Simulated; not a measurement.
BeH2: which input changes reach the field gradients?

Cell: an entry of the Crystallography Open Database (COD), taken as it stands.

```cif
data_BeH2
_symmetry_space_group_name_H-M 'Ibam'
_symmetry_Int_Tables_number 72
_cell_length_a 4.1600
_cell_length_b 9.0820
_cell_length_c 7.7070
_cell_angle_alpha 90.000
_cell_angle_beta 90.000
_cell_angle_gamma 90.000
loop_
_atom_site_label
_atom_site_type_symbol
_atom_site_symmetry_multiplicity
_atom_site_Wyckoff_symbol
_atom_site_fract_x
_atom_site_fract_y
_atom_site_fract_z
Be1 Be 8 j 0.1253 0.1699 0.0000
Be5 Be 4 a 0.0000 0.0000 0.7500
H7 H 8 j 0.2823 0.3055 0.0000
H11 H 16 k 0.6949 0.5895 0.3485
```

One atom of each set is listed; the run and its k-mesh use a cell of 18 atoms with edges of 6.31, 6.31, 6.31 Å.

Reference run. Method: Kohn–Sham DFT, PBE, plane waves and PAW, scalar-relativistic, 420 eV cutoff, Γ-centred 8×8×8 k-points, Fermi–Dirac smearing 0.02 eV.

It gives V_zz (10²¹ V/m²) H11 1.70 (η 0.28), Be1 0.15 (η 0.47), among others. Each of these runs changes the input as listed (caps on SCF iterations aside):

A. basis.ecutwfc: not typed → 250 eV; scf.occupations.width: 0.02 → not typed; scf.occupations.method: fermi_dirac → tetrahedron_uncorrected
B. hamiltonian.xc: pbe → scan0x

**Question.** How does each run end, and how far do the gradients move?

**Answer.** 

```tsv
run	H11 V_zz (η)	Be1 V_zz (η)	largest change of a gradient tensor, all atoms	note
A	1.73 (0.29)	0.14 (0.47)	0.04	converged; cutoff below the recommended one
B	–	–	–	refused: hamiltonian.xc: unknown variant `scan0x`
```

Run A moves a gradient tensor by up to 0.04, on H7 (V_zz from 1.49 to 1.53). Run B holds an unknown functional.

In run A the shift comes from basis.ecutwfc: the other keys steer the path to self-consistency or leave the density as it is (the gap is far wider than the smearing).

On the reference run: The largest force is 0.6 eV/Å, so the atoms aren't at the calculated equilibrium and relaxing them would move these values.
